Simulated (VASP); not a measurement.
Runs of VASP 6.6.1 on SiRu. It takes space group Pm-3m (No. 221, cubic). The conventional cell has a = 2.916 Å, b = 2.916 Å, c = 2.916 Å, α = 90.00°, β = 90.00°, γ = 90.00°. Ru (site symmetry m-3m) has 8 Si at 2.53 Å as nearest neighbours. Si (site symmetry m-3m) is surrounded by 8 Ru at 2.53 Å. The cell comes from a database or a generator and needn't be the stable form of this composition.

```tsv
level	spin	U	cell	smearing	gap on the mesh (eV)	pressure (GPa)
r2SCAN	off	-	atoms moved at random, drawn with an rms of 0.1 Å	methfessel-paxton 0.1 eV	none	(a)
PBE	non-collinear, zero start, SOC	-	as given	fermi-dirac 0.05 eV	-	5.8
RPBE+D4+U	off	Ru d U = 3.0 eV	volume scaled by 1.04	gaussian 0.05 eV	none	-16.8
BLYP+D3(BJ)+U	off	Ru d U = 8.0 eV	as given	gaussian 0.05 eV	none	-7.9
```

Alike in all rows: task single point; potentials or basis VASP PAW PBE potentials, release 64 (Ru_pv, Si); k mesh 9 × 9 × 9; cutoff (eV) 520.

Task: Estimate the missing entries.

Result: (a) 0.6.

Caveats: the PAW data sets were made with another functional, which shifts forces and pressure a little (some runs); U without spin polarisation on a metal has little footing (some runs); pairwise dispersion overbinds metals, which lowers pressure and volume (some runs); the U is typed as a test and isn't derived for this compound (some runs).

A k mesh can miss the band edges, and rows without SOC leave out spin-orbit coupling on Ru.

A gap of «none» marks a metal or a gap under the smearing width.

Wall time of the runs with 2 atoms in the input: RPBE+D4+U single point, 7.2 s; BLYP+D3(BJ)+U single point, 13 s; PBE single point with spin-orbit coupling, 44 s; r2SCAN single point, 45 s. They ran on one MPI rank of Intel Xeon Platinum 8488C (Sapphire Rapids). Launch command of the longest: `mpirun -np 1 vasp_std > vasp.out`. Each time covers all that its run computed. The hosts were shared with other jobs, which can slow a run.
